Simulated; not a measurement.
**Work and stress of cleavage in Cd2TeSe**

These are results of an electronic-structure code, DFT PBE, scalar-relativistic, plane waves, PAW, not measurements. Cutoff 420 eV, Γ-centred 7×7×3 k-points, Gaussian smearing of 0.05 eV. Spin–orbit coupling is left out, which matters for the heavy elements here. No spin polarisation. Energies are free energies at this smearing, counted from the undisturbed cell; pressure is positive in compression.

Zero of the scan (relaxed at this level; it needn't be the usual structure):

```yaml
crystal:
  lattice:
    - [-4.53638, 0.00000, 0.00000]
    - [0.00000, -4.53638, 0.00000]
    - [0.00000, 0.00000, 12.78776]
  atoms:
    - { symbol: Cd, position: [0.50000, 0.00000, 0.94177] }
    - { symbol: Cd, position: [0.50000, 0.00000, 0.44177] }
    - { symbol: Cd, position: [0.00000, 0.50000, 0.67463] }
    - { symbol: Cd, position: [0.00000, 0.50000, 0.17463] }
    - { symbol: Te, position: [0.00000, 0.00000, 0.80820] }
    - { symbol: Te, position: [0.00000, 0.00000, 0.30820] }
    - { symbol: Se, position: [0.50000, 0.50000, 0.55820] }
    - { symbol: Se, position: [0.50000, 0.50000, 0.05820] }
```

The cut lies on the cell's a–b face, a (0 0 1) plane (indices in the standard cell, whose axes needn't be the Cartesian ones shown) of area 20.58 Å², between layers 1.49 Å apart. Vector c is lengthened by d along the normal with the atoms' Cartesian places fixed: one unrelaxed cut a cell. The traction is positive where the two halves pull on each other.

| d (Å) | energy (J/m²) | traction (GPa) |
| --- | --- | --- |
| -0.30 | 0.12 | -8.2 |
| -0.15 | 0.03 | -4.0 |
| 0.00 | 0.00 | 0.0 |
| 0.25 | 0.07 | 5.5 |
| 0.50 | 0.26 | 9.2 |
| 0.75 | 0.52 | 11.2 |
| 1.00 | 0.81 | 11.8 |
| 1.50 | 1.37 | 10.2 |
| 2.00 | 1.79 | 6.3 |
| 3.00 | 2.15 | 1.8 |
| 4.50 | 2.28 | 0.3 |
| 6.00 | 2.31 | 0.1 |

What are the work of separation and the cleavage stress, and do they fit the universal binding curve?

The energy levels off near W ≈ 2.31 J/m² (the traction is down to 0.1 GPa), the energy of the two unrelaxed faces, 1.15 J/m² each on average. The largest sampled traction is 11.8 GPa at d = 1.00 Å, and a parabola through it and its two neighbours peaks at σ_max ≈ 11.8 GPa, d ≈ 1.03 Å. The curve E = W[1 − (1 + d/ℓ)exp(−d/ℓ)] peaks in traction at d = ℓ with σ_max = W/(eℓ); with 1 J/m² per Å = 10 GPa this W and σ_max give ℓ = 0.72 Å. A parabola through that curve at the same three d peaks at 0.52 Å, against 1.03 Å here, so the traction peaks further out than on that curve. The cut parts unlike faces (Cd and Se); in an ionic crystal that makes them polar, and the energy then depends on the thickness of the slab. The opened faces are metallic here, and spin polarisation, left out, could lower W. Real crystals break at far lower stress, because cracks concentrate it, and on the plane of lowest W, which needn't be this one.

The cut is rigid; relaxing the faces lowers these energies and usually the stresses.

The gap closes along the scan, which can put kinks into the curve.

Cost: 12 runs of about 12 core-minutes in all, on AMD EPYC 7B13 (Zen 3) (shared hosts).